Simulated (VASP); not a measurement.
# CaSe (F-43m) in VASP: a series of runs, part 2 of 2

VASP 6.6.1.

## (4) Relaxation of the atoms, RPBE (atoms moved at random, drawn with an rms of 0.1 Å)

INCAR reads:

```
ALGO = Normal
EDIFF = 1E-4
EDIFFG = -0.02
ENCUT = 520
GGA = RP
IBRION = 2
ISIF = 2
ISMEAR = 0
LASPH = T
LCHARG = F
LREAL = F
LWAVE = F
NELM = 60
NELMDL = -8
NSW = 40
PREC = Medium
SIGMA = 0.01
```

KPOINTS reads:

```
k-points
0
Gamma
  7 7 7
```

POSCAR reads:

```
CaSe
1.0
    0.0000000000      3.3000000000      3.3000000000
    3.3000000000      0.0000000000      3.3000000000
    3.3000000000      3.3000000000      0.0000000000
Se Ca
1 1
Selective dynamics
Direct
    0.2617160000      0.2636020000      0.2464440000  F F F
    0.0063540000      0.0314810000     -0.0180620000  T T T
```

Potentials or basis: VASP PAW PBE potentials, release 64 (Se, Ca_sv).

Started as:

```console
$ cat potpaw_PBE.64/Se/POTCAR potpaw_PBE.64/Ca_sv/POTCAR > POTCAR
$ mpirun -np 1 vasp_std > vasp.out
```

OUTCAR:

```text
EDIFF = 1E-4
   EDIFFG = -0.02
   ENCUT = 520
   GGA = RP
   IBRION = 2
   ISIF = 2
   ISMEAR = 0
   LASPH = T
   LREAL = F
   NELM = 60
   NELMDL = -8
   NSW = 40
   PREC = Medium

 ion  position               nearest neighbor table
   1  0.262  0.264  0.246-   2 2.80   2 2.84   2 2.87   2 2.93
   2  0.006  0.031  0.982-   1 2.80   1 2.84   1 2.87   1 2.93

  LATTYP: Found a face centered cubic cell.
 ALAT       =     6.6000000000

  Lattice vectors:

 A1 = (   0.0000000000,   3.3000000000,   3.3000000000)
 A2 = (   3.3000000000,   0.0000000000,   3.3000000000)
 A3 = (   3.3000000000,   3.3000000000,   0.0000000000)

Analysis of symmetry for initial positions (statically):
=====================================================================
 Subroutine PRICEL returns:
 Original cell was already a primitive cell.

 Routine SETGRP: Setting up the symmetry group for a
 face centered cubic supercell.

 Subroutine GETGRP returns: Found  1 space group operations
 (whereof  1 operations were pure point group operations)
 out of a pool of 48 trial point group operations.

The static configuration has the point symmetry C_1 .

Analysis of symmetry for dynamics (positions and initial velocities):
=====================================================================
 Subroutine PRICEL returns:
 Original cell was already a primitive cell.

[... 391 lines left out ...]
  ext. energy  EPLUGINS =         0.00000000
  ---------------------------------------------------
  free energy    TOTEN  =        -8.50403961 eV

  energy without entropy =       -8.50403961  energy(sigma->0) =       -8.50403961

 E-fermi :  -0.0984     XC(G=0):  -7.2823

 val. band max:       -0.2388761411   @ k =   0.4286  -0.2857  -0.2857
 cond. band min:       3.1572888645   @ k =   0.0000   0.0000   0.0000
 fundamental gap:      3.3961650056
 Fermi energy:        -0.0983554055

 k-point     1 :       0.0000    0.0000    0.0000
  band No.  band energies     occupation
      1     -39.5050      2.00000
      2     -20.4585      2.00000
      3     -20.4579      2.00000
      4     -20.4574      2.00000
      5     -10.5068      2.00000
      6      -0.3332      2.00000
      7      -0.3303      2.00000
      8      -0.3264      2.00000
      9       3.1573      0.00000
     10       5.1658      0.00000
     11       5.1658      0.00000
     12       7.0979      0.00000
[... 331 lines left out ...]
 k-point    24 :       0.2857    0.2857    0.1429
  band No.  band energies     occupation
      1     -39.5041      2.00000
      2     -20.4782      2.00000
      3     -20.4628      2.00000
      4     -20.4624      2.00000
      5     -10.3638      2.00000
      6      -1.0024      2.00000
      7      -0.3266      2.00000
      8      -0.3054      2.00000
      9       4.4418      0.00000
     10       4.8879      0.00000
     11       5.3524      0.00000
     12       6.1894      0.00000

 [... further k-points ...]

------------------------ aborting loop because EDIFF is reached ----------------------------------------

  FORCE on cell =-STRESS in cart. coord.  units (eV):
  Direction    XX          YY          ZZ          XY          YZ          ZX
  --------------------------------------------------------------------------------------
  -------------------------------------------------------------------------------------
  Total        0.5360290      0.5359387      0.5356599      0.0013161      0.0356887      0.0081677
  in kB       11.9488765     11.9468634     11.9406472      0.0293375      0.7955534      0.1820712
  external PRESSURE =      11.9454624 kB  Pullay stress =       0.0000000 kB
[... 17 lines left out ...]
  FREE ENERGIE OF THE ION-ELECTRON SYSTEM (eV)
  ---------------------------------------------------
  free  energy   TOTEN  =        -8.5040396138 eV

  energy  without entropy=       -8.5040396138  energy(sigma->0) =       -8.50403961

 reached required accuracy - stopping structural energy minimisation
```

CONTCAR:

```text
CaSe
   1.00000000000000
     0.0000000000000000    3.2999999999999998    3.2999999999999998
     3.2999999999999998    0.0000000000000000    3.2999999999999998
     3.2999999999999998    3.2999999999999998    0.0000000000000000
  Se              Ca
     1     1
Selective dynamics
Direct
     0.2617159999999998    0.2636019999999988    0.2464439999999968   F   F   F
     0.0111347330878099    0.0140610985303000    0.9975547007357132   T   T   T

  0.00000000E+00  0.00000000E+00  0.00000000E+00
  0.00000000E+00  0.00000000E+00  0.00000000E+00
```

Run time: 93 s. Hardware: 1 thread of Intel Xeon 6975P-C (Granite Rapids), shared host; peak memory 0.26 GiB.

The run converged, but some of its settings lie outside the range that counts as converged (typed here: PREC = Medium; EDIFF = 0.0001; NELMDL = -8), so its numbers aren't taken as properties of the crystal.

What came out:

```
Free energy               : -8.5040 eV
Energy gained by relaxing : 5.7 meV/atom
Ionic steps               : 7
Pressure after relaxing   : 1.2 GPa
Band gap on the k mesh    : 3.40 eV, indirect (least direct gap 3.48 eV)
```

Caveat: the PAW data sets were made with another functional, which shifts forces and pressure a little; an odd mesh through Γ misses points on the zone boundary, where band edges often lie.

## (5) Single point, PBE

INCAR reads:

```
SYSTEM = CaSe
PREC = Accurate ; ENCUT = 520
EDIFF = 1E-6 ; ISMEAR = 0
SIGMA = 0.05 ; LREAL = .FALSE.
LASPH = .TRUE. ; NELM = 60
ALGO = Normal ; ISIF = 2
LWAVE = .FALSE. ; LCHARG = .FALSE.
GGA = PE ; NBANDS = 15
```

KPOINTS reads:

```
regular mesh
0
G
  7 7 7
  0 0 0
```

POSCAR reads:

```
CaSe
4.6669
    0.000000000000      0.707107501768      0.707107501768
    0.707107501768      0.000000000000      0.707107501768
    0.707107501768      0.707107501768      0.000000000000
Se Ca
1 1
Direct
    0.2500000000      0.2500000000      0.2500000000
    0.0000000000      0.0000000000      0.0000000000
```

Potentials or basis: VASP PAW PBE potentials, release 64 (Se, Ca_sv).

Started as:

```console
$ cat potpaw_PBE.64/Se/POTCAR potpaw_PBE.64/Ca_sv/POTCAR > POTCAR
$ mpirun -np 1 vasp_std > vasp.out
```

OUTCAR:

```text
SYSTEM = CaSe
   PREC = Accurate
   ENCUT = 520
   EDIFF = 1E-6
   ISMEAR = 0
   LREAL = .FALSE.
   LASPH = .TRUE.
   NELM = 60
   ISIF = 2
   GGA = PE

 ion  position               nearest neighbor table
   1  0.250  0.250  0.250-   2 2.86   2 2.86   2 2.86   2 2.86
   2  0.000  0.000  0.000-   1 2.86   1 2.86   1 2.86   1 2.86

  LATTYP: Found a face centered cubic cell.
 ALAT       =     6.6000000000

  Lattice vectors:

 A1 = (   0.0000000000,   3.3000000000,   3.3000000000)
 A2 = (   3.3000000000,   0.0000000000,   3.3000000000)
 A3 = (   3.3000000000,   3.3000000000,   0.0000000000)

Analysis of symmetry for initial positions (statically):
=====================================================================
 Subroutine PRICEL returns:
 Original cell was already a primitive cell.

 Routine SETGRP: Setting up the symmetry group for a
 face centered cubic supercell.

 Subroutine GETGRP returns: Found 24 space group operations
 (whereof 24 operations were pure point group operations)
 out of a pool of 48 trial point group operations.

The static configuration has the point symmetry T_d .

Analysis of symmetry for dynamics (positions and initial velocities):
=====================================================================
 Subroutine PRICEL returns:
 Original cell was already a primitive cell.

 Routine SETGRP: Setting up the symmetry group for a
 face centered cubic supercell.

 Subroutine GETGRP returns: Found 24 space group operations
 (whereof 24 operations were pure point group operations)
 out of a pool of 48 trial point group operations.

The dynamic configuration has the point symmetry T_d .

 Subroutine INISYM returns: Found 24 space group operations
 (whereof 24 operations are pure point group operations),
 and found     1 'primitive' translations

----------------------------------------------------------------------------------------

                                     Primitive cell

  volume of cell :      71.8740

  direct lattice vectors                    reciprocal lattice vectors
     0.000000000  3.300000000  3.300000000    -0.151515152  0.151515152  0.151515152
     3.300000000  0.000000000  3.300000000     0.151515152 -0.151515152  0.151515152
     3.300000000  3.300000000  0.000000000     0.151515152  0.151515152 -0.151515152

  length of vectors
     4.666904756  4.666904756  4.666904756     0.262431941  0.262431941  0.262431941

  position of ions in fractional coordinates (direct lattice)
     0.250000000  0.250000000  0.250000000
     0.000000000  0.000000000  0.000000000

  ion indices of the primitive-cell ions
   primitive index   ion index
                 1           1
                 2           2

----------------------------------------------------------------------------------------

 KPOINTS: regular mesh

Automatic generation of k-mesh.
 Grid dimensions read from file:
 generate k-points for:    7    7    7

 Generating k-lattice:

  Cartesian coordinates                     Fractional coordinates (reciprocal lattice)
[... 21 lines left out ...]
  0.142857  0.142857  0.000000      6.000000
  0.285714  0.142857  0.000000     24.000000
[... 12 lines left out ...]
 -0.428571  0.428571  0.142857     24.000000
 -0.285714  0.428571  0.142857     24.000000
   k-points           NKPTS =     20   k-points in BZ     NKDIM =     20   number of bands    NBANDS=     15
   number of dos      NEDOS =    301   number of ions     NIONS =      2
   total plane-waves  NPLWV =  46656
   dimension x,y,z NGX =    36 NGY =   36 NGZ =   36
   dimension x,y,z NGXF=    72 NGYF=   72 NGZF=   72
   ions per type =               1   1
   NGX,Y,Z   is equivalent  to a cutoff of  12.82, 12.82, 12.82 a.u.
   NGXF,Y,Z  is equivalent  to a cutoff of  25.65, 25.65, 25.65 a.u.
 SYSTEM =  CaSe
   PREC   = accura    normal or accurate (medium, high low for compatibility)
   ISTART =      0    job   : 0-new  1-cont  2-samecut
   ICHARG =      2    charge: 1-file 2-atom 10-const
   ISPIN  =      1    spin polarized calculation?
   LNONCOLLINEAR =      F non collinear calculations
   LSORBIT =      F    spin-orbit coupling
   LASPH  =      T    aspherical Exc in radial PAW
   ENCUT  =  520.0 eV  38.22 Ry    6.18 a.u.   8.68  8.68  8.68*2*pi/ulx,y,z
   NELM   =     60;   NELMIN=  2; NELMDL= -5     # of ELM steps
   EDIFF  = 0.1E-05   stopping-criterion for ELM
   LREAL  =      F    real-space projection
   EDIFFG = 0.1E-04   stopping-criterion for IOM
   NSW    =      0    number of steps for IOM
   IBRION =     -1    ionic relax: 0-MD 1-quasi-New 2-CG
   NFREE  =      0    steps in history (QN), initial steepest desc. (CG)
   ISIF   =      2    stress and relaxation
   ISYM   =      2    0-nonsym 1-usesym 2-fastsym
   POTIM  = 0.5000    time-step for ionic-motion
   TEBEG  =    0.0;   TEEND  =   0.0 temperature during run
   PSTRESS=    0.0 pullay stress
   NELECT =      16.0000    total number of electrons
   NUPDOWN=      -1.0000    fix difference up-down
   EMIN   =  10.00;   EMAX   =-10.00  energy-range for DOS
   EFERMI =   0.00;   METHOD = LEGACY
   ISMEAR =     0;   SIGMA  =   0.05  broadening in eV -4-tet -1-fermi 0-gaus
   EFERMI_NEDOS =   21; number of points for ismear=-14 and -15
   IALGO  =     38    algorithm
   IMIX   =      4    mixing-type and parameters
     AMIX     =   0.40;   BMIX     =  1.00
     AMIX_MAG =   1.60;   BMIX_MAG =  1.00
  volume/ion in A,a.u.               =      35.94       242.51
  Fermi-wavevector in a.u.,A,eV,Ry     =   0.992181  1.874950 13.393889  0.984423
  Thomas-Fermi vector in A             =   2.123975
   LORBIT       =      0    0 simple, 1 ext, 2 COOP (PROOUT), +10 PAW based schemes
   GGA     = PE    functional components
   LHFCALC =     F    Hartree Fock is set to
   AEXX    =    0.0000 exact exchange contribution
   IVDW    =     0    specifies the selected vdW correction
   LEPSILON=     F    determine dielectric tensor
   LRPA    =     F    only Hartree local field effects (RPA)
 non-spin polarized calculation
 Gauss-broadening in eV      SIGMA  =   0.05
  energy-cutoff  :      520.00
  volume of cell :       71.87
 maximum number of plane-waves:      1948
   NGX = 17   NGY = 17   NGZ = 17

 number of electron      16.0000001 magnetization

 Free energy of the ion-electron system (eV)
  ---------------------------------------------------
  ext. energy  EPLUGINS =         0.00000000
  ---------------------------------------------------
  free energy    TOTEN  =        -8.96991503 eV

  energy without entropy =       -8.96991503  energy(sigma->0) =       -8.96991503

 E-fermi :  -0.1206     XC(G=0):  -7.5517

 val. band max:       -0.3734879969   @ k =  -0.2857   0.2857   0.0000
 cond. band min:       2.7719007835   @ k =   0.0000   0.0000   0.0000
 fundamental gap:      3.1453887804
 Fermi energy:        -0.1205716526

 k-point     1 :       0.0000    0.0000    0.0000
  band No.  band energies     occupation
      1     -39.5124      2.00000
      2     -20.5248      2.00000
      3     -20.5248      2.00000
      4     -20.5248      2.00000
      5     -10.6819      2.00000
      6      -0.4638      2.00000
      7      -0.4638      2.00000
      8      -0.4638      2.00000
      9       2.7719      0.00000
     10       4.9597      0.00000
     11       4.9597      0.00000
     12       6.9221      0.00000
     13       6.9221      0.00000
     14       6.9221      0.00000
[... 329 lines left out ...]
      2     -20.5623      2.00000
      3     -20.5427      2.00000
      4     -20.5356      2.00000
      5     -10.3635      2.00000
      6      -1.1596      2.00000
      7      -0.9903      2.00000
      8      -0.4422      2.00000
      9       3.4689      0.00000
     10       4.6054      0.00000
     11       5.3079      0.00000
     12       5.9170      0.00000
     13       6.3046      0.00000
     14       7.8394      0.00000
     15       8.3039      0.00000

------------------------ aborting loop because EDIFF is reached ----------------------------------------

  FORCE on cell =-STRESS in cart. coord.  units (eV):
  Direction    XX          YY          ZZ          XY          YZ          ZX
  --------------------------------------------------------------------------------------
  -------------------------------------------------------------------------------------
  Total       -0.0319260     -0.0319260     -0.0319260      0.0000000      0.0000000     -0.0000000
  in kB       -0.7116766     -0.7116766     -0.7116766      0.0000000      0.0000000     -0.0000000
  external PRESSURE =      -0.7116766 kB  Pullay stress =       0.0000000 kB

 VOLUME and BASIS-vectors are now :
 -----------------------------------------------------------------------------
  energy-cutoff  :      520.00
  volume of cell :       71.87
      direct lattice vectors                 reciprocal lattice vectors
     0.000000000  3.300000000  3.300000000    -0.151515152  0.151515152  0.151515152
     3.300000000  0.000000000  3.300000000     0.151515152 -0.151515152  0.151515152
     3.300000000  3.300000000  0.000000000     0.151515152  0.151515152 -0.151515152

 POSITION                                       TOTAL-FORCE (eV/Angst)
 -----------------------------------------------------------------------------------
      1.65000      1.65000      1.65000        -0.000000     -0.000000     -0.000000
      0.00000      0.00000      0.00000         0.000000      0.000000      0.000000
 -----------------------------------------------------------------------------------
    total drift:                                0.000000      0.000000      0.000000

  FREE ENERGIE OF THE ION-ELECTRON SYSTEM (eV)
  ---------------------------------------------------
  free  energy   TOTEN  =        -8.9699150253 eV

  energy  without entropy=       -8.9699150253  energy(sigma->0) =       -8.96991503
```

It took 16 s on 1 thread of Intel Xeon Platinum 8559C (Emerald Rapids), shared host; peak memory 0.2 GiB.

Results:

- Free energy: -8.9699 eV
- Pressure: -0.1 GPa
- Band gap on the k mesh: 3.15 eV, indirect (least direct gap 3.24 eV)

Levels at points of the mesh, in eV from the valence-band top:
| k point | band 6 | band 7 | band 8 | band 9 | band 10 | band 11 |
| --- | --- | --- | --- | --- | --- | --- |
| (0.00, 0.00, 0.00) | -0.09 | -0.09 | -0.09 | 3.15 | 5.33 | 5.33 |

Caveat: an odd mesh through Γ misses points on the zone boundary, where band edges often lie. A hybrid or GW would open this gap; PBE tends to underestimate it.

## (6) Overview

```csv
task,level,potentials or basis,cell,cutoff (eV),optimiser,gap on the mesh (eV),pressure (GPa)
single point,RPBE,"VASP PAW PBE potentials, release 64 (Se_GW, Ca_sv_GW)",as given,550,-,3.40,1.0
relaxation of cell and atoms,BLYP+D4,"VASP PAW PBE potentials, release 64 (Se, Ca_sv)",relaxed,600,FIRE,3.37,0.0
single point,PBE,"VASP PAW PBE potentials, release 64 (Se, Ca_sv)",as given,520,-,3.15,-0.1
```

Alike in all rows: no spin polarisation; k mesh 7 × 7 × 7; smearing gaussian 0.05 eV.

Caveats: an odd mesh through Γ misses points on the zone boundary, where band edges often lie; the PAW data sets were made with another functional, which shifts forces and pressure a little (some runs).

Absolute energies hang on the potentials; compare differences alone.
